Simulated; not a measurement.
An input (plane waves, PAW) for Gd₂Mo₂C₃ that has something wrong with it:

```yaml
crystal:
  lattice:
    - [5.9429604151, -1.6832968542, -0.0161066265]
    - [5.9429604151, 1.6832968542, -0.0161066265]
    - [-2.2764563248, 0.0, 5.3082104633]
  atoms:
    - { symbol: Gd, position: [0.3913067755, 0.3913067755, 0.1795288036], spin: 7.0 }
    - { symbol: Gd, position: [0.6086932245, 0.6086932245, 0.8204711964], spin: 7.0 }
    - { symbol: Mo, position: [0.1584100241, 0.1584100241, 0.3246211956] }
    - { symbol: Mo, position: [0.8415899759, 0.8415899759, 0.6753788044] }
    - { symbol: C, position: [0.2496817033, 0.2496817033, 0.7309917475] }
    - { symbol: C, position: [0.7503182967, 0.7503182967, 0.2690082525] }
    - { symbol: C, position: [0.0, 0.0, 0.0] }
basis:
  ecutwfc: 420
  ecutrho_ratio: 4
kpoints:
  mp_grid: { grid: [10, 10, 6] }
hamiltonian:
  xc: pbe
scf:
  occupations: { method: fermi_dirac, width: 0.3 }
  n_extra_bands: 0
  max_iter: 80
output:
  forces: true
  stress: true
magnetization:
  spin_polarized: true
```

Launched as:
```sh
dft run input.yaml --threads 4 --pin off --max-ram 8192MiB --backend cpu --events-out ev --progress --plain --runs-dir out
```

**Question.** What is wrong with it?

**Answer.** Too few bands. Against the sound input: scf.n_extra_bands: 0; scf.occupations: {"method": "gaussian", "width": 0.05} → {"method": "fermi_dirac", "width": 0.3} (the cap on iterations is only a precaution).

What the program printed:

```
Error: inconsistent input (scf.n_extra_bands): n_bands = 38 cannot host the net starting moment |Σ_I m_I| = 14.0000 μB: with N_el = 76 the majority spin channel must hold (N_el + |M|)/2 = 45.0000 electrons at no more than one per band — at least 45 bands (38 bands cap the reachable moment at 2·n_bands − N_el = 0.0000 μB); raise scf.n_extra_bands until at least 45 bands are solved (omitted, it auto-derives to 58)
```

The input was refused before any iteration. Run time: 0.05 s on 4 threads of Intel(R) Xeon(R) Platinum 8559C (Emerald Rapids) (shared host), peak memory 0.1 GiB. The run before the change (PBE, 420 eV, 10×10×6 mesh) gave:

| run | P (GPa) | gap on the mesh (eV) | cell moment (μB) | largest force component (eV/Å) |
| --- | --- | --- | --- | --- |
| sound | 0.0 | metal | 14.00 | 0.005 |

The two runs also differ in their start: the sound one had the moments 7.54, 7.54, 0.00, 0.00, 0.00, 0.00, 0.00 μB typed, and went on from the state of an earlier run.

The chain of runs began from a measured cell (COD), expanded in volume.

Of that run: Without a U the 4f levels of Gd lie too near the Fermi level, so their share of the states there, and what hangs on it, is overstated. The run wasn't fully tested for a lower electronic state.
